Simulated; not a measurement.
# ZnPt (P4/mmm): reference runs

How does ZnPt come out in PBE? The cell is run as given and disturbed.

All numbers are computed with an electronic-structure code; they aren't measurements. Logs are shortened: lines on timing, memory, paths and dates and some standing lists are left out, and cuts for length are marked.

**1. The structure**

It takes space group P4/mmm (No. 123, tetragonal). Conventional cell: a = 2.864 Å, b = 2.864 Å, c = 3.510 Å, α = 90.00°, β = 90.00°, γ = 90.00°. Pt (site symmetry 4/mmm) has 8 Zn at 2.68 Å and 4 Pt at 2.86 Å as nearest neighbours. Around Zn (site symmetry 4/mmm) lie 8 Pt at 2.68 Å and 4 Zn at 2.86 Å.

**2. Single point, PBE**

The input, input.yaml:

```yaml
crystal:
  lattice:
    - [2.864, 0.0, 0.0]
    - [0.0, 2.864, 0.0]
    - [0.0, 0.0, 3.51]
  atoms:
    - { symbol: Pt, position: [0.0, 0.0, 0.0] }
    - { symbol: Zn, position: [0.5, 0.5, 0.5] }
kpoints:
  mp_grid: { grid: [9, 9, 8] }
scf:
  occupations: { method: fermi_dirac, width: 0.05 }
hamiltonian:
  xc: pbe
  pseudopotentials: { kind: all_electron, lapw: { basis_error: 0.001 } }
output:
  forces: true
  stress: true
  eigenvalues: true
  populations: true
```

Potentials or basis: all-electron LAPW, scalar-relativistic.

Command:

```bash
$ dft run input.yaml --threads 1 --pin off --max-ram 3072MiB --backend cpu --events-out ev --progress --plain --runs-dir out
```

The log of the run:

```text
Warning: RAYON_NUM_THREADS=1 ignored (pool sized by the plan → 1); use --threads N
Pt: projections on atomic orbitals take those of the free atom 1s2 2s2 2p6 3s2 3p6 3d10 4s2 4p6 4d10 4f14 5s2 5p6 5d9 6s1, of charge +0.00 (hamiltonian.pseudopotentials.projection_atoms)
Zn: projections on atomic orbitals take those of the free atom 1s2 2s2 2p6 3s2 3p6 3d10 4s2, of charge +0.00 (hamiltonian.pseudopotentials.projection_atoms)
LAPW: plane waves up to 8.529 Å⁻¹, error target 1.0e-3 eV per atom; small_component_spin mean_spin; Zn in spheres of 1.308 Å, 20 of its electrons in bands, Dirac shells []; Pt in spheres of 1.372 Å, 42 of its electrons in bands, Dirac shells [] (how accurate: hamiltonian.pseudopotentials.lapw.basis_error, Limitations)
Engine: dft, x86_64-unknown-linux-gnu
Pseudopotentials: kind: all_electron
Pseudopotential: Pt, LAPW, valence charge 42, lapw/all_electron/scalar/gaussian/Pt, Koelling and Harmon's equation, gaussian nucleus
Pseudopotential: Zn, LAPW, valence charge 20, lapw/all_electron/scalar/gaussian/Zn, Koelling and Harmon's equation, gaussian nucleus
Functional definition: PBE
  parameter kappa = 0.804
  parameter beta = 0.06672455060314922
  exchange = pbe_x(kappa = kappa, mu = beta*pi^2/3)
  correlation = pbe_c(beta = beta)
Crystal: 2 atoms, lattice volume = 28.791 Å³
Basis set: ecut = 277.18300517344335 eV, 293 PW (Γ), exchange–correlation at level 2
Bands: 38, of which v1, the nominal top of the filled ones, is band 31 counted from 1 (30 counted from 0)
Symmetry: 16 space group operations
Space group: P4/mmm (ITA 123), of the structure as read, at distance tolerance 3.1e-5 Å
k-points: 75 of 648
Non-local potential: Pt, projectors of the file, none
Non-local potential: Zn, projectors of the file, none
Initial density: superposition of atomic densities (chi_scale 0.1, normalization cell, long waves kept (reshape's long-wave potential 0.00 eV rms))
Initial wavefunctions: plane waves of lowest kinetic energy (no species holds an atomic orbital)
Functional: x = pbe(κ = 0.804, μ = 0.2195149727645171), c = pbe(β = 0.06672455060314922)
iter 1 solved again at ethr=1.64e-4 eV; its pass at ethr=1.00e-1 eV (dr2=1.02e-1 eV) is discarded
SCF iter   1: F=—  HF=-549831.801800 eV  |F-HF|=—  |Δ(HF+E_count)|=         —  Δρ=2.56e-2  dr2=1.02e-1  ethr=1.64e-4  ⟨swp⟩=3.0  Hψ=18229  notcnv=0
preconditioner: auto → Kerker (q_TF=auto, 3.100 Å⁻¹)  [metal: Δε(μ)=0.018 eV  Ē_g=14.628 eV  σ=0.050 eV  W_gap=0.09  n_scr=14 (ndim 8)  ℏωp=32.5 eV  f_vac=0.000  D(μ)=0.72/eV (n_scr^D=2)]
SCF iter   2: F=—  HF=-549831.553288 eV  |F-HF|=—  |Δ(HF+E_count)|=   2.49e-1  Δρ=1.28e-2  dr2=8.73e-2  ethr=1.64e-4  ⟨swp⟩=2.1  Hψ=8708  notcnv=0
preconditioner: auto → none  [insulator: Δε(μ)=0.157 eV  Ē_g=15.238 eV  σ=0.050 eV  W_gap=0.61  n_scr=14 (ndim 8)  ℏωp=32.5 eV  f_vac=0.000  D(μ)=0.42/eV (n_scr^D=0)  ε∞_Penn≈5.5]
SCF iter   3: F=—  HF=-549831.466373 eV  |F-HF|=—  |Δ(HF+E_count)|=   8.69e-2  Δρ=7.38e-3  dr2=1.01e-2  ethr=1.41e-4  ⟨swp⟩=2.0  Hψ=8688  notcnv=0
SCF iter   4: F=—  HF=-549831.461800 eV  |F-HF|=—  |Δ(HF+E_count)|=         —  Δρ=2.28e-3  dr2=1.92e-3  ethr=1.63e-5  ⟨swp⟩=2.0  Hψ=8184  notcnv=0
the basis was enlarged: its passes take 304.3 KiB over the memory plan, 1 of 1 planned eigensolver slots
SCF iter   5: F=—  HF=-549831.460438 eV  |F-HF|=—  |Δ(HF+E_count)|=   1.36e-3  Δρ=1.04e-3  dr2=2.70e-4  ethr=3.09e-6  ⟨swp⟩=2.0  Hψ=8184  notcnv=0
iter 6 solved again at ethr=2.37e-8 eV; its pass at ethr=4.35e-7 eV (dr2=1.47e-5 eV) is discarded
SCF iter   6: F=—  HF=-549831.460418 eV  |F-HF|=—  |Δ(HF+E_count)|=   1.98e-5  Δρ=2.65e-4  dr2=1.47e-5  ethr=2.37e-8  ⟨swp⟩=2.0  Hψ=13973  notcnv=0
SCF iter   7: F=—  HF=-549831.460418 eV  |F-HF|=—  |Δ(HF+E_count)|=   7.11e-8  Δρ=5.61e-5  dr2=6.84e-7  ethr=2.37e-8  ⟨swp⟩=2.0  Hψ=8184  notcnv=0
SCF iter   8: F=-549831.460419 eV  HF=-549831.460419 eV  |F-HF|=3.67e-8  |Δ(HF+E_count)|=   3.04e-7  Δρ=7.42e-6  dr2=1.58e-8  ethr=1.10e-9  ⟨swp⟩=2.9  Hψ=8294  notcnv=0
SCF 1 converged in 8 iterations: F = -549831.460419 eV  dr2 = 1.58e-8
SCF converged after 8 iterations
Free energy (F): -549831.460419 eV
Harris-Foulkes:  -549831.460419 eV  (|F-HF|=3.67e-8)
Internal energy: -549831.456878 eV  (E = F + TS)
E sigma→0 (E₀):  -549831.458648 eV
Entropy (-TS):   -0.003541 eV (-1.770 meV/atom)
Fermi energy:    22.338689 eV
--- Per-component energies (eV) ---
  E_band       = -3937.363080
  E_kinetic    = 618662.612778
  E_xc         = -11645.743762
  E_electrostatic = -1156848.325893  (all electrons and nuclei)
  E_smearing   = -0.003541  (= −TS)
  E_closure    = 0.000000  (closes the sum)
  E_atoms      = -549823.132737  (free atoms, spherical and without spin; not in F)
  Σ components = -549831.460419   (vs F -549831.460419, Δ=0.00e0)
  Basis errors (estimates in eV, not in F): energy 2.5e-4 per atom: plane waves 2.2e-4 (1.1e-4 summed), levels above the bands 5.4e-144, relativity 4.1e-8, radial functions 3.6e-5, core shells 1.4e-7; eigenvalues (radial functions only) 6.2e-6; not estimated: angular momenta, meshes, grids; target (lapw.basis_error) 1.0e-3; muffin-tin radii Zn 1.308 Å, Pt 1.372 Å
--- Forces (eV/Å), atoms counted from 1 ---
  atom   1  Pt     0.00000000     0.00000000     0.00000000
  atom   2  Zn    -0.00000000    -0.00000000     0.00000000
  max |Σ_I F_I| component: 1.48e-31 eV/Å
--- Stress (GPa, compression-positive) ---
        2.892678      -0.000000      -0.000000
       -0.000000       2.892678      -0.000000
       -0.000000      -0.000000       1.934651
  P = ⅓ Tr σ = 2.5733 GPa (25.733 kbar)
--- Band table (eV; the first three rows and the last of 75) ---
  k-point 0: bands = ["-280.7039", "-280.7008", "-280.6974", "-280.6974", "-280.6490", "-103.5817", "-75.9100", "-57.7507", "-57.7507", "-57.7264", "-44.4432", "-44.4390", "-44.4390", "-44.4359", "-44.4068", "-44.4023", "-44.4023", "-30.1508", "-30.0691", "-30.0691", "11.9510", "14.6101", "14.6618", "15.4066", "15.4066", "15.6341", "17.7508", "18.3459", "20.8095", "20.8095", "21.3764", "24.7695", "30.6902", "30.6902", "31.1947", "37.3537", "37.8078", "39.5704"]
  k-point 1: bands = ["-280.7039", "-280.7008", "-280.6974", "-280.6974", "-280.6490", "-103.5817", "-75.9099", "-57.7507", "-57.7507", "-57.7264", "-44.4432", "-44.4390", "-44.4390", "-44.4359", "-44.4068", "-44.4023", "-44.4023", "-30.1533", "-30.0690", "-30.0690", "12.1798", "14.6643", "14.7014", "15.4213", "15.4213", "15.6407", "17.7063", "18.2645", "20.6645", "20.6645", "21.3662", "23.6997", "31.1315", "31.1315", "32.6529", "36.5721", "37.6701", "40.5870"]
  k-point 2: bands = ["-280.7039", "-280.7008", "-280.6974", "-280.6974", "-280.6490", "-103.5817", "-75.9099", "-57.7507", "-57.7507", "-57.7265", "-44.4432", "-44.4390", "-44.4390", "-44.4360", "-44.4068", "-44.4023", "-44.4023", "-30.1591", "-30.0688", "-30.0688", "12.8423", "14.7965", "14.8023", "15.4585", "15.4585", "15.6566", "17.5929", "17.9277", "20.3369", "20.3369", "21.3414", "21.9329", "32.3431", "32.3431", "35.5382", "35.5946", "37.2876", "40.5808"]
  k-point 74: bands = ["-280.7039", "-280.7008", "-280.6974", "-280.6974", "-280.6490", "-103.5809", "-75.8963", "-57.7574", "-57.7574", "-57.7256", "-44.4424", "-44.4401", "-44.4401", "-44.4355", "-44.4070", "-44.4021", "-44.4021", "-30.2238", "-30.2236", "-30.1342", "14.9629", "15.1139", "15.1423", "15.7027", "15.8326", "16.7875", "17.1483", "17.3688", "20.9968", "22.1844", "25.1809", "26.0678", "26.9524", "27.8929", "29.3791", "30.2781", "30.4494", "32.7268"]
--- Löwdin populations: 2 sites ---
  site symbol       q [e]
     0     Pt     78.4356
     1     Zn     29.0763
  spilling = 0.004520 (of n_electrons = 108.000000)
```

It took 13 s on 1 thread of Intel Xeon 6975P-C (Granite Rapids), shared host; peak memory 0.46 GiB.

Results:

```yaml
Free_energy: -549831.4604 eV
Pressure: 2.6 GPa
Band_gap_on_the_k_mesh: none (metal or under the smearing width)
```

Levels at points of the mesh, in eV from the Fermi level:
```tsv
k point	band 28	band 29	band 30	band 31	band 32	band 33	band 34	band 35
(0.00, 0.00, 0.00)	-3.99	-1.53	-1.53	-0.96	2.43	8.35	8.35	8.86
(0.00, 0.00, -0.50)	-4.92	-2.42	-2.42	-1.93	-1.03	12.28	13.67	13.67
```

The run has no spin-orbit coupling, so splittings on Pt are missing.

**3. Single point, PBE (atoms moved at random, drawn with an rms of 0.05 Å)**

Edit input.yaml of step 2 so:

```diff
@@ -6,4 +6,4 @@
   atoms:
-    - { symbol: Pt, position: [0.0, 0.0, 0.0] }
-    - { symbol: Zn, position: [0.5, 0.5, 0.5] }
+    - { symbol: Pt, position: [-0.016643, 0.0075, -0.006327] }
+    - { symbol: Zn, position: [0.481718, 0.486185, 0.498094] }
 kpoints:
```

Potentials or basis: all-electron LAPW, scalar-relativistic.

Command:

```bash
$ dft run input.yaml --threads 1 --pin off --max-ram 3072MiB --backend cpu --events-out ev --progress --plain --runs-dir out
```

The log of the run:

```text
Warning: RAYON_NUM_THREADS=1 ignored (pool sized by the plan → 1); use --threads N
Pt: projections on atomic orbitals take those of the free atom 1s2 2s2 2p6 3s2 3p6 3d10 4s2 4p6 4d10 4f14 5s2 5p6 5d9 6s1, of charge +0.00 (hamiltonian.pseudopotentials.projection_atoms)
Zn: projections on atomic orbitals take those of the free atom 1s2 2s2 2p6 3s2 3p6 3d10 4s2, of charge +0.00 (hamiltonian.pseudopotentials.projection_atoms)
LAPW: plane waves up to 8.703 Å⁻¹, error target 1.0e-3 eV per atom; small_component_spin mean_spin; Zn in spheres of 1.286 Å, 20 of its electrons in bands, Dirac shells []; Pt in spheres of 1.349 Å, 42 of its electrons in bands, Dirac shells [] (how accurate: hamiltonian.pseudopotentials.lapw.basis_error, Limitations)
Engine: dft, x86_64-unknown-linux-gnu
Pseudopotentials: kind: all_electron
Pseudopotential: Pt, LAPW, valence charge 42, lapw/all_electron/scalar/gaussian/Pt, Koelling and Harmon's equation, gaussian nucleus
Pseudopotential: Zn, LAPW, valence charge 20, lapw/all_electron/scalar/gaussian/Zn, Koelling and Harmon's equation, gaussian nucleus
Functional definition: PBE
  parameter kappa = 0.804
  parameter beta = 0.06672455060314922
  exchange = pbe_x(kappa = kappa, mu = beta*pi^2/3)
  correlation = pbe_c(beta = beta)
[... 43 lines left out ...]
  atom   1  Pt    -0.02017627    -0.25843280     0.11086604
  atom   2  Zn     0.02017675     0.25843641    -0.11077669
  max |Σ_I F_I| component: 8.94e-5 eV/Å
--- Stress (GPa, compression-positive) ---
        3.137229       0.024127      -0.011116
        0.024127       2.981694      -0.142573
       -0.011116      -0.142573       2.295771
  P = ⅓ Tr σ = 2.8049 GPa (28.049 kbar)
--- Band table (eV; the first three rows and the last of 325) ---
  k-point 0: bands = ["-280.7042", "-280.7009", "-280.6978", "-280.6975", "-280.6491", "-103.5824", "-75.9104", "-57.7516", "-57.7512", "-57.7270", "-44.4434", "-44.4394", "-44.4391", "-44.4363", "-44.4069", "-44.4025", "-44.4025", "-30.1522", "-30.0701", "-30.0690", "11.9509", "14.6078", "14.6621", "15.4023", "15.4077", "15.6335", "17.7457", "18.3425", "20.8026", "20.8090", "21.3741", "24.7739", "30.6913", "30.6985", "31.2124", "37.3372", "37.7872", "39.5791"]
  k-point 1: bands = ["-280.7042", "-280.7009", "-280.6978", "-280.6975", "-280.6491", "-103.5824", "-75.9104", "-57.7516", "-57.7512", "-57.7271", "-44.4434", "-44.4394", "-44.4391", "-44.4363", "-44.4069", "-44.4025", "-44.4025", "-30.1546", "-30.0700", "-30.0689", "12.1797", "14.6621", "14.7007", "15.4171", "15.4219", "15.6399", "17.7022", "18.2611", "20.6608", "20.6637", "21.3646", "23.7024", "31.1333", "31.1510", "32.6547", "36.5608", "37.6474", "40.5909"]
  k-point 2: bands = ["-280.7042", "-280.7009", "-280.6978", "-280.6975", "-280.6491", "-103.5824", "-75.9103", "-57.7516", "-57.7512", "-57.7272", "-44.4434", "-44.4394", "-44.4391", "-44.4363", "-44.4069", "-44.4025", "-44.4025", "-30.1605", "-30.0697", "-30.0686", "12.8423", "14.7942", "14.7999", "15.4547", "15.4570", "15.6551", "17.5923", "17.9246", "20.3355", "20.3397", "21.3413", "21.9336", "32.3452", "32.3501", "35.5308", "35.5945", "37.2561", "40.5825"]
  k-point 324: bands = ["-280.7042", "-280.7009", "-280.6978", "-280.6975", "-280.6491", "-103.5820", "-75.9028", "-57.7585", "-57.7519", "-57.7264", "-44.4429", "-44.4406", "-44.4392", "-44.4360", "-44.4071", "-44.4028", "-44.4019", "-30.2411", "-30.1369", "-30.0756", "14.8774", "15.0535", "15.2465", "15.2891", "15.4533", "16.3310", "17.7319", "18.4472", "18.6451", "20.3177", "20.5675", "23.5838", "29.3481", "31.3105", "33.7705", "34.5889", "36.3745", "38.4286"]
--- Löwdin populations: 2 sites ---
  site symbol       q [e]
     0     Pt     78.4359
     1     Zn     29.0765
  spilling = 0.004515 (of n_electrons = 108.000000)
```

populations.tsv:

```text
# site	symbol	l	j	q
# orbitals = lowdin
# n_electrons = 108.000000
# spilling = 0.004515
# projection_atom_Pt: 1s2 2s2 2p6 3s2 3p6 3d10 4s2 4p6 4d10 4f14 5s2 5p6 5d9 6s1
# projection_atom_Zn: 1s2 2s2 2p6 3s2 3p6 3d10 4s2
0	Pt	0_1S	-	2.000000
0	Pt	0_2S	-	1.999995
0	Pt	0_3S	-	1.999938
0	Pt	0_4S	-	1.999383
0	Pt	0_5S	-	1.990833
0	Pt	0_6S	-	1.152158
0	Pt	1_2P	-	6.000000
0	Pt	1_3P	-	6.000000
0	Pt	1_4P	-	5.999987
0	Pt	1_5P	-	5.998555
0	Pt	2_3D	-	10.000000
0	Pt	2_4D	-	9.999995
0	Pt	2_5D	-	9.295030
0	Pt	3_4F	-	13.999991
1	Zn	0_1S	-	1.999995
1	Zn	0_2S	-	1.999772
1	Zn	0_3S	-	1.994098
1	Zn	0_4S	-	1.113960
1	Zn	1_2P	-	5.999999
1	Zn	1_3P	-	5.999642
1	Zn	2_3D	-	9.969001
```

Run time: 80 s. Hardware: 1 thread of Intel Xeon 6975P-C (Granite Rapids), shared host; peak memory 0.95 GiB.

What came out:

```
Free energy            : -549831.4516 eV
Pressure               : 2.8 GPa
Largest force          : 0.282 eV/Å
Band gap on the k mesh : none (metal or under the smearing width)
```

Forces on the atoms (eV/Å):
```
Pt  -0.020 -0.258  0.111
Zn   0.020  0.258 -0.111
```
